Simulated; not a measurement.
**FeCo3: convergence and cost**

The task here is to estimate one member of a computed series from the others.

Computed with an electronic-structure code (DFT PBEsol, scalar-relativistic, plane waves, PAW for the base; runs at other levels say so in their headings and inputs, unless a step's input says otherwise).

### The structure to begin with

It takes space group P4/mmm (No. 123, tetragonal). Conventional cell: a = 2.466 Å, b = 2.466 Å, c = 7.063 Å, α = 90.00°, β = 90.00°, γ = 90.00°. Fe (site symmetry 4/mmm) has 4 Fe at 2.47 Å and 8 Co at 2.50 Å as nearest neighbours. Around Co (site symmetry 4mm) lie 8 Co at 2.46 to 2.47 Å and 4 Fe at 2.50 Å. Around Co (site symmetry 4/mmm) lie 12 Co at 2.46 to 2.47 Å.

Structure file:

```cif
data_structure
_symmetry_space_group_name_H-M 'P 1'
_symmetry_Int_Tables_number 1
_cell_length_a 2.4660
_cell_length_b 2.4660
_cell_length_c 7.0635
_cell_angle_alpha 90.000
_cell_angle_beta 90.000
_cell_angle_gamma 90.000
_cell_volume 42.95
loop_
_atom_site_label
_atom_site_type_symbol
_atom_site_fract_x
_atom_site_fract_y
_atom_site_fract_z
_atom_site_occupancy
Fe1 Fe 0.00000 0.00000 0.00000 1
Co1 Co 0.50000 0.50000 0.74540 1
Co2 Co 0.00000 0.00000 0.50000 1
Co3 Co 0.50000 0.50000 0.25460 1
```

Source of the structure: the Materials Project (structure only). It is taken as it stands there.

Set-up of the first run:

Input file input.yaml:

```yaml
crystal:
  lattice:
    - [2.46601, 0.0, 0.0]
    - [0.0, 2.46601, 0.0]
    - [0.0, 0.0, 7.063459]
  atoms:
    - { symbol: Fe, position: [0.0, 0.0, 0.0], spin: 4.0 }
    - { symbol: Co, position: [0.5, 0.5, 0.745404], spin: 3.0 }
    - { symbol: Co, position: [0.0, 0.0, 0.5], spin: 3.0 }
    - { symbol: Co, position: [0.5, 0.5, 0.254596], spin: 3.0 }
basis:
  ecutwfc: 420
kpoints:
  mp_grid: { grid: [8, 8, 4] }
hamiltonian:
  xc: pbesol
scf:
  occupations: { method: gaussian, width: 0.1 }
output:
  forces: true
  stress: true
  eigenvalues: true
  populations: true
magnetization:
  spin_polarized: true
```

On the command line:

```
> dft run input.yaml --threads 1 --pin off --max-ram 2560MiB --backend cpu --events-out ev --progress --plain --runs-dir out
```

Among the steps run: Quick check of gap, pressure and forces; The base run, for reference; Functional: LDA; Functional: PBE; Functional: r2SCAN.

One of the session's tables, all rows but one given; the rest of the session is left out.

| functional | largest force (eV/Å) |
| --- | --- |
| PBEsol | 0.162 |
| LDA | 0.122 |
| PBE | ? |
| r2SCAN | 0.437 |

**Question.** Estimate the row for PBE.

The run gave: largest force (eV/Å): 0.153. In the column «largest force (eV/Å)» it lies between LDA (0.122) and PBEsol (0.162).

To keep in mind: The magnetic state reached may not be the lowest one. Warnings in the runs' records: stability check not made.

Wall time of the runs with 4 atoms in the input, where recorded: PBEsol single point (2 runs), 32 to 87 s each; PBE single point, 91 s; LDA single point, 2.1 min; r2SCAN single point, 5.1 min. They ran on one thread of Arm Neoverse V1. The times give a sense of scale, and aren't a controlled comparison. The hosts were shared, so the times are rough. The program was a development build.
